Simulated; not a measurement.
# YN (F-43m): a series of runs

The runs below take YN through single point, with HSE06 form with a typed share of exact exchange.

Everything below comes from runs of the program. Logs are shortened: lines on timing, memory, paths and dates and some standing lists are left out, and cuts for length are marked.

## (1) The crystal as given

It takes space group F-43m (No. 216, cubic). Conventional cell: a = 5.296 Å, b = 5.296 Å, c = 5.296 Å, α = 90.00°, β = 90.00°, γ = 90.00°. Y (site symmetry -43m) has 4 N at 2.29 Å as nearest neighbours. N (site symmetry -43m) has 4 Y at 2.29 Å as nearest neighbours.

The cell comes from a database or a generator and needn't be the stable form of this composition.

## (2) Single point, HSE06 form with a typed share of exact exchange

input

```
crystal:
  lattice:
    - [0.0, 2.647993, 2.647993]
    - [2.647993, 0.0, 2.647993]
    - [2.647993, 2.647993, 0.0]
  atoms:
    - { symbol: "Y", position: [0.0, 0.0, 0.0] }
    - { symbol: "N", position: [0.25, 0.25, 0.25] }
hamiltonian:
  xc: { exchange: pbe, correlation: pbe, exx: { coeff: 0.25, omega: 0.2 } }
  pseudopotentials: { kind: paw }
kpoints:
  mp_grid: { grid: [5, 5, 5] }
scf:
  occupations: { method: fermi_dirac, width: 0.05 }
output:
  forces: true
  stress: true
  eigenvalues: true
  write_density: true
  write_potential: true
  elf: true
  volumetric_format: npy
```

Potentials or basis: built-in PAW.

What it wrote:

```text
Warning: output.stress: scf.convergence.dr2_threshold = 1e-7 eV (the SCF's general default) is looser than the 2e-10 eV advised for a printed stress (1e-10 eV for each atom of the cell: 2). What an SCF threshold leaves in a stress goes as its square root, and in the free energy as the threshold itself, and one threshold admits the most on a small cell: of the crystals measured, under no hybrid functional and no lock of the moments, on runs that ended without the residual-converged pass, on stresses that held no estimate of that error, the worst erred by over 100 MPa in a component at 1e-7 eV an atom and by under 5 at 1e-10. Set scf.convergence.dr2_threshold to 2e-10 eV or tighter. The threshold is an SCF's pass mark: one that does not reach it within its budget of iterations ends unconverged, or closes short of it on a stop that the run arms, and scf.convergence.dr2_threshold's page says what that costs each kind of run
Warning: output.stress: scf.exx.energy_threshold = 1e-6 eV is looser than the 2e-8 eV advised for a stress under a hybrid functional (1e-8 eV for each atom of the cell: 2). Every SCF of the exchange loop can meet its threshold on dr2 while the loop round them stops early: no threshold on dr2 bounds what that leaves in the stress. Set scf.exx.energy_threshold to 2e-8 eV or tighter. The threshold is the loop's pass mark: a loop that does not reach it within its budget of cycles ends unconverged, and scf.exx.energy_threshold's page has the law
GPUs: using 1 of 1 available (devices: 1).
Engine: dft, x86_64-unknown-linux-gnu
Pseudopotentials: kind: paw
Pseudopotential: Y, paw, valence charge 11, recommended cutoff 420 eV (normal), Y.paw
Pseudopotential: N, paw, valence charge 5, recommended cutoff 420 eV (normal), N.paw
Functional definition: unnamed
  parameter a_1 = 0.25
  parameter omega_1 = 0.2/angstrom
  exchange = pbe_x + (-a_1)*pbe_x_sr(omega_1) + a_1*exact_x_sr(omega_1)
  correlation = pbe_c
device memory: the entry about to start is reckoned to put 0.5 GiB on a device that reports 71.8 GiB free (of which the cap on the GPU budget leaves the run 18.0 GiB)
GPU FFT provider: cuFFT
GPU libraries: cuBLAS 13.8.2, cuFFT 12.4.0, cuSOLVER 12.3.4
Crystal: 2 atoms, lattice volume = 37.135 Å³
Basis set: ecut = 420 eV, 725 PW (Γ), exchange–correlation on 54×54×54 points (8 copies of the dense FFT grid, shifted against one another)
Bands: 12, of which v1, the nominal top of the filled ones, is band 8 counted from 1 (7 counted from 0)
Symmetry: 24 space group operations
Space group: F-43m (ITA 216), of the structure as read, at distance tolerance 3.3e-5 Å
k-points: 10 of 125 (time reversal used)
Non-local potential: Y, projectors of the file, l = 0: 3, l = 1: 2, l = 2: 2, l = 3: 1
Non-local potential: N, projectors of the file, l = 0: 2, l = 1: 2, l = 2: 1
PAW form: soft (Blöchl's): semilocal exchange-correlation on the pseudo side does not see the compensation charge
PAW frozen core: Y, regenerated for the run's functional, and the local potential with it (the file was generated under x = pbe(κ = 0.804, μ = 0.2195149727645171), c = pbe(β = 0.06672455060314922))
PAW frozen core: N, regenerated for the run's functional, and the local potential with it (the file was generated under x = pbe(κ = 0.804, μ = 0.2195149727645171), c = pbe(β = 0.06672455060314922))
PAW one-centre angular grid: Y, 590 points (default); XC on 64 Gauss nodes
PAW one-centre angular grid: N, 110 points (default); XC on 64 Gauss nodes
Initial density: superposition of atomic densities (neutral atoms: chi_scale 0, normalization atom), corrected by the library's trained network
Initial wavefunctions: pseudopotential atomic-orbital guess
GPU buffer pool allocated for 19683 grid points (all kernels)
GPU transforms: local potential and band sums: pruned to the plane-wave sphere, on 25×25×25
Functional: x = pbe(κ = 0.804, μ = 0.2195149727645171), c = pbe(β = 0.06672455060314922), warm-up for x = pbe(κ = 0.804, μ = 0.2195149727645171) + 0.25 (exact − pbe) at short range (hse, ω = 0.2 Å⁻¹), c = pbe(β = 0.06672455060314922)
SCF iter   1: F=—  HF=-4235.579251 eV  |F-HF|=—  |Δ(HF+E_count)|=         —  Δρ=1.98e-3  dr2=2.21e-3  ethr=1.77e-3  ⟨swp⟩=5.6  Hψ=501  notcnv=0
preconditioner: auto → none  [insulator: Δε(μ)=2.236 eV  Ē_g=16.289 eV  σ=0.050 eV  W_gap=1.00  n_scr=8 (ndim 8)  ℏωp=22.8 eV  f_vac=0.000  D(μ)=0.00/eV (n_scr^D=0)]
iter 2 solved again at ethr=1.25e-6 eV; its pass at ethr=1.38e-5 eV (dr2=2.00e-4 eV) is discarded
SCF iter   2: F=-4235.579301 eV  HF=-4235.579255 eV  |F-HF|=4.63e-5  |Δ(HF+E_count)|=   3.45e-6  Δρ=7.25e-4  dr2=1.93e-4  ethr=1.25e-6  ⟨swp⟩=2.5  Hψ=516  notcnv=0
SCF 1 stopped early in 2 iterations: F = -4235.579301 eV  dr2 = 1.93e-4
device memory: the entry about to start is reckoned to put 1.2 GiB on a device that reports 71.8 GiB free (of which the cap on the GPU budget leaves the run 18.0 GiB)
GPU FFT provider: cuFFT
GPU libraries: cuBLAS 13.8.2, cuFFT 12.4.0, cuSOLVER 12.3.4
Initial density: handed on by an earlier stage of this run
Initial wavefunctions: those handed on with the density
GPU buffer pool allocated for 19683 grid points (all kernels)
GPU transforms: local potential and band sums: pruned to the plane-wave sphere, on 25×25×25
Functional: x = pbe(κ = 0.804, μ = 0.2195149727645171) + 0.25 (exact − pbe) at short range (hse, ω = 0.2 Å⁻¹), c = pbe(β = 0.06672455060314922)
Exchange kernel: α = 0.2500, screened, ω = 0.2000 Å⁻¹, Wigner–Seitz truncation, v(0) = 1122.4246 eV·Å³, q-mesh 5×5×5, nearest image of the exchange supercell L = 18.72 Å, pair-density grid 15×15×15, without the augmentation charges, whose exchange is taken in its separable form by FFT convolution over the k-point mesh (sized by the pseudopotential files, 24×24×24 at the most), smooth part of the exact exchange by density-matrix convolution in up to 1.31 GiB of GPU memory as planned if the GPU has room (build and FFT work areas not counted)
Frozen-core exchange: fock
SCF iter   1: F=—  HF=-4237.983815 eV  |F-HF|=—  |Δ(HF+E_count)|=         —  Δρ=8.17e-3  dr2=4.43e-2  ethr=1.20e-5  ⟨swp⟩=5.7  Hψ=519  notcnv=0
preconditioner: auto → none  [insulator: Δε(μ)=3.282 eV  Ē_g=18.422 eV  σ=0.050 eV  W_gap=1.00  n_scr=8 (ndim 8)  ℏωp=22.8 eV  f_vac=0.000  D(μ)=0.00/eV (n_scr^D=0)]
SCF iter   2: F=—  HF=-4237.974644 eV  |F-HF|=—  |Δ(HF+E_count)|=   9.17e-3  Δρ=7.63e-3  dr2=1.97e-2  ethr=1.20e-5  ⟨swp⟩=5.0  Hψ=448  notcnv=0
SCF iter   3: F=—  HF=-4237.970779 eV  |F-HF|=—  |Δ(HF+E_count)|=   3.86e-3  Δρ=2.10e-3  dr2=2.54e-3  ethr=1.20e-5  ⟨swp⟩=4.7  Hψ=341  notcnv=0
SCF iter   4: F=—  HF=-4237.977862 eV  |F-HF|=—  |Δ(HF+E_count)|=   7.08e-3  Δρ=1.34e-3  dr2=1.08e-3  ethr=9.74e-6  ⟨swp⟩=4.0  Hψ=285  notcnv=0
SCF iter   5: F=—  HF=-4237.977579 eV  |F-HF|=—  |Δ(HF+E_count)|=   2.83e-4  Δρ=3.03e-4  dr2=4.78e-5  ethr=6.45e-6  ⟨swp⟩=3.0  Hψ=228  notcnv=0
SCF iter   6: F=-4237.977672 eV  HF=-4237.977673 eV  |F-HF|=1.11e-6  |Δ(HF+E_count)|=   9.33e-5  Δρ=1.44e-4  dr2=4.08e-6  ethr=2.51e-7  ⟨swp⟩=3.0  Hψ=272  notcnv=0
SCF 2 stopped early in 6 iterations: F = -4237.977672 eV  dr2 = 4.08e-6
hybrid outer 1: dexx = +8.548e-3 eV, tail = 1.73e-5 eV
GPU FFT provider: cuFFT
GPU libraries: cuBLAS 13.8.2, cuFFT 12.4.0, cuSOLVER 12.3.4
GPU buffer pool allocated for 19683 grid points (all kernels)
GPU transforms: local potential and band sums: pruned to the plane-wave sphere, on 25×25×25
Exchange kernel: α = 0.2500, screened, ω = 0.2000 Å⁻¹, Wigner–Seitz truncation, v(0) = 1122.4246 eV·Å³, q-mesh 5×5×5, nearest image of the exchange supercell L = 18.72 Å, pair-density grid 15×15×15, without the augmentation charges, whose exchange is taken in its separable form by FFT convolution over the k-point mesh (sized by the pseudopotential files, 24×24×24 at the most), smooth part of the exact exchange by density-matrix convolution in up to 1.31 GiB of GPU memory as planned if the GPU has room (build and FFT work areas not counted)
Frozen-core exchange: fock
SCF iter   1: F=—  HF=-4237.977692 eV  |F-HF|=—  |Δ(HF+E_count)|=         —  Δρ=1.01e-4  dr2=3.20e-6  ethr=5.41e-7  ⟨swp⟩=5.8  Hψ=345  notcnv=0
preconditioner: auto → none  [insulator: Δε(μ)=3.251 eV  Ē_g=18.417 eV  σ=0.050 eV  W_gap=1.00  n_scr=8 (ndim 8)  ℏωp=22.8 eV  f_vac=0.000  D(μ)=0.00/eV (n_scr^D=0)]
SCF iter   2: F=—  HF=-4237.977691 eV  |F-HF|=—  |Δ(HF+E_count)|=   7.89e-7  Δρ=2.61e-5  dr2=7.37e-8  ethr=1.92e-8  ⟨swp⟩=3.0  Hψ=239  notcnv=0
SCF iter   3: F=—  HF=-4237.977692 eV  |F-HF|=—  |Δ(HF+E_count)|=   8.40e-8  Δρ=5.59e-6  dr2=1.57e-8  ethr=3.94e-10  ⟨swp⟩=5.0  Hψ=352  notcnv=0  defer=1
SCF iter   4: F=-4237.977692 eV  HF=-4237.977692 eV  |F-HF|=2.64e-11  |Δ(HF+E_count)|=   4.29e-9  Δρ=4.77e-7  dr2=2.98e-10  ethr=9.14e-11  ⟨swp⟩=3.1  Hψ=278  notcnv=0
SCF 3 converged in 4 iterations: F = -4237.977692 eV  dr2 = 2.98e-10
  Residual-converged pass: ⟨swp⟩=3.0  Hψ=255  notcnv=0  max |occ|·‖R‖ = 2.2e-6 eV (tolerance 2.4e-6 eV)  dr2=2.95e-10  dr2_onsite=1.87e-12  max |Δocc| = 7.3e-25
hybrid outer 2: dexx = +1.631e-7 eV, tail = 4.88e-9 eV, Δε = 2.32e-3 eV (about 5.17e-5 eV left of the loop's levels)
hybrid SCF converged: 2 outer / 10 inner (+2 warm-up), last move |dexx| = 1.63e-7 eV, tail = 4.88e-9 eV
Stability not checked: this state was not tested for a lower state beside it, because the functional holds exact exchange (a hybrid, or Hartree-Fock), whose exchange loop this test does not read (fock_operator; see scf.lower_state_search)
Free energy (F): -4237.977692 eV
Frozen-core exchange: fock
Harris-Foulkes:  -4237.977692 eV  (|F-HF|=2.64e-11)
Internal energy: -4237.977692 eV  (E = F + TS)
E sigma→0 (E₀):  -4237.977692 eV
Fermi energy:    9.016771 eV
--- Per-component energies (eV) ---
  E_band       = -128.065168
  E_kinetic    = 435.587061
  E_local      = -814.614104  (includes V_loc(G=0)·N_el)
  E_nonlocal   = 94.228415
  E_hartree    = 266.302019
  E_xc         = -187.823084
  E_vxc        = -220.142022  (∫ρ·V_xc dr)
  E_exx        = -40.792732  (= α·E_x^exact, valence–valence)
  E_paw        = -2960.511562  (= ΣΔE_a)
  E_vpaw       = -74.143255  (= ΣTr[D̂ρ^β])
  E_aug_tail   = 0.000094  (compensation charges beyond the density's cutoff)
  E_ewald      = -1029.950987
  E_core_change = -0.402812  (= ΣΔE_core)
  E_smearing   = -0.000000  (= −TS)
  E_closure    = 0.000001  (closes the sum)
  Σ components = -4237.977692   (vs F -4237.977692, Δ=0.00e0)
--- Forces (eV/Å), atoms counted from 1 ---
  atom   1  Y      0.00000000    -0.00000000     0.00000000
  atom   2  N     -0.00000000     0.00000000    -0.00000000
  max |Σ_I F_I| component: 5.55e-17 eV/Å
--- Stress (GPa, compression-positive) ---
       -2.766906       0.000000      -0.000000
        0.000000      -2.766906       0.000000
       -0.000000       0.000000      -2.766906
  P = ⅓ Tr σ = -2.7669 GPa (-27.669 kbar)
--- Band table (eV; the first three rows and the last of 10) ---
  k-point 0: bands = ["-35.4248", "-13.9542", "-13.9542", "-13.9542", "-5.6337", "5.9112", "5.9112", "5.9112", "10.5484", "14.3745", "14.3745", "17.5695"]
  k-point 1: bands = ["-35.4060", "-14.2248", "-13.9840", "-13.9840", "-5.2962", "5.5331", "6.1278", "6.1278", "12.0435", "13.9385", "13.9385", "16.8186"]
  k-point 2: bands = ["-35.3752", "-14.6224", "-14.0315", "-14.0315", "-4.8543", "5.7296", "6.4110", "6.4110", "13.1270", "14.3366", "14.3366", "15.6751"]
  k-point 9: bands = ["-35.3565", "-14.5921", "-14.2634", "-14.1380", "-4.5522", "5.6293", "6.4929", "7.2959", "11.2150", "13.3558", "15.3175", "16.9828"]
```

Wall time 7.3 s (1 × NVIDIA H100 80GB HBM3 with 2 threads of AMD EPYC 7R13 (Zen 3), shared host); peak memory 1.5 GiB.

What came out:

| Quantity | Value |
| --- | --- |
| Free energy | -4237.9777 eV |
| Pressure | -2.8 GPa |
| Band gap on the k mesh | 3.25 eV, indirect (least direct gap 3.57 eV) |

Levels at points of the mesh, in eV from the valence-band top:
| k point | band 5 | band 6 | band 7 | band 8 | band 9 | band 10 | band 11 | band 12 |
| --- | --- | --- | --- | --- | --- | --- | --- | --- |
| (0.00, 0.00, 0.00) | -12.93 | -1.38 | -1.38 | -1.38 | 3.25 | 7.08 | 7.08 | 10.27 |

Caveat: odd divisions of the mesh miss points on the zone boundary, where band edges often lie, so the gap on the mesh can be too wide; the PAW data sets come from PBE, with cores solved anew for the run's functional, which leaves a small shift of forces and pressure; the thresholds are loose for stress. A k mesh can miss the band edges.

## (3) Single point, HSE06 form with a typed share of exact exchange

input, as its differences from that of step 2:

```diff
@@ -9,3 +9,3 @@
 hamiltonian:
-  xc: { exchange: pbe, correlation: pbe, exx: { coeff: 0.25, omega: 0.2 } }
+  xc: { exchange: pbe, correlation: pbe, exx: { coeff: 0.3, omega: 0.2 } }
   pseudopotentials: { kind: paw }
@@ -19,5 +19 @@
   eigenvalues: true
-  write_density: true
-  write_potential: true
-  elf: true
-  volumetric_format: npy
```

Potentials or basis: built-in PAW.

Wall time 6.9 s (1 × NVIDIA H100 80GB HBM3 with 2 threads of AMD EPYC 7R13 (Zen 3), shared host); peak memory 1.5 GiB.

It converged, with:

```
Free energy            : -4238.4736 eV
Pressure               : -3.1 GPa
Band gap on the k mesh : 3.47 eV, indirect (least direct gap 3.80 eV)
```

Levels at points of the mesh, in eV from the valence-band top:
| k point | band 4 | band 5 | band 6 | band 7 | band 8 | band 9 | band 10 | band 11 | band 12 |
| --- | --- | --- | --- | --- | --- | --- | --- | --- | --- |
| (0.00, 0.00, 0.00) | -21.49 | -13.19 | -1.40 | -1.40 | -1.40 | 3.47 | 7.38 | 7.38 | 10.60 |

Caveat: odd divisions of the mesh miss points on the zone boundary, where band edges often lie, so the gap on the mesh can be too wide; the PAW data sets come from PBE, with cores solved anew for the run's functional, which leaves a small shift of forces and pressure; the thresholds are loose for stress. A k mesh can miss the band edges.

## (4) Single point, HSE06 form with a typed share of exact exchange

input, as its differences from that of step 3:

```diff
@@ -9,3 +9,3 @@
 hamiltonian:
-  xc: { exchange: pbe, correlation: pbe, exx: { coeff: 0.3, omega: 0.2 } }
+  xc: { exchange: pbe, correlation: pbe, exx: { coeff: 0.4, omega: 0.2 } }
   pseudopotentials: { kind: paw }
```

Run time: 7.2 s. Hardware: 1 × NVIDIA H100 80GB HBM3 with 2 threads of AMD EPYC 7R13 (Zen 3), shared host; peak memory 1.6 GiB.

The run converged. Its results:

* Free energy: -4239.4807 eV
* Pressure: -3.7 GPa
* Band gap on the k mesh: 3.91 eV, indirect (least direct gap 4.27 eV)

Levels at points of the mesh, in eV from the valence-band top:
| k point | band 4 | band 5 | band 6 | band 7 | band 8 | band 9 | band 10 | band 11 | band 12 |
| --- | --- | --- | --- | --- | --- | --- | --- | --- | --- |
| (0.00, 0.00, 0.00) | -21.95 | -13.71 | -1.42 | -1.42 | -1.42 | 3.91 | 8.00 | 8.00 | 11.25 |

Caveat: odd divisions of the mesh miss points on the zone boundary, where band edges often lie, so the gap on the mesh can be too wide; the PAW data sets come from PBE, with cores solved anew for the run's functional, which leaves a small shift of forces and pressure; the thresholds are loose for stress.

## (5) Single point, HSE06 form with a typed share of exact exchange

input, as its differences from that of step 4:

```diff
@@ -9,3 +9,3 @@
 hamiltonian:
-  xc: { exchange: pbe, correlation: pbe, exx: { coeff: 0.4, omega: 0.2 } }
+  xc: { exchange: pbe, correlation: pbe, exx: { coeff: 0.5, omega: 0.2 } }
   pseudopotentials: { kind: paw }
```

Wall time 7.3 s (1 × NVIDIA H100 80GB HBM3 with 2 threads of AMD EPYC 7R13 (Zen 3), shared host); peak memory 1.6 GiB.

It converged, with:

* Free energy: -4240.5071 eV
* Pressure: -4.3 GPa
* Band gap on the k mesh: 4.37 eV, indirect (least direct gap 4.76 eV)

Levels at points of the mesh, in eV from the valence-band top:
| k point | band 5 | band 6 | band 7 | band 8 | band 9 | band 10 | band 11 | band 12 |
| --- | --- | --- | --- | --- | --- | --- | --- | --- |
| (0.00, 0.00, 0.00) | -14.22 | -1.45 | -1.45 | -1.45 | 4.37 | 8.63 | 8.63 | 11.90 |

Caveat: odd divisions of the mesh miss points on the zone boundary, where band edges often lie, so the gap on the mesh can be too wide; the PAW data sets come from PBE, with cores solved anew for the run's functional, which leaves a small shift of forces and pressure; the thresholds are loose for stress. A k mesh can miss the band edges.

## (6) Summary

| share of exact exchange | gap on the mesh (eV) | pressure (GPa) |
| --- | --- | --- |
| 0.25 | 3.25 | -2.8 |
| 0.3 | 3.47 | -3.1 |
| 0.4 | 3.91 | -3.7 |
| 0.5 | 4.37 | -4.3 |

Alike in all rows: task single point; level HSE06 form with a typed share of exact exchange; potentials or basis built-in PAW; no spin polarisation; cell as given; k mesh 5 × 5 × 5; cutoff (eV) 420; smearing fermi-dirac 0.05 eV.

On the cell as given the gap runs from 3.25 eV (HSE06 form with a typed share of exact exchange) to 4.37 eV (HSE06 form with a typed share of exact exchange).

Caveats: odd divisions of the mesh miss points on the zone boundary, where band edges often lie, so the gap on the mesh can be too wide; the PAW data sets come from PBE, with cores solved anew for the run's functional, which leaves a small shift of forces and pressure; the thresholds are loose for stress.

Absolute energies hang on the potentials; compare differences alone.
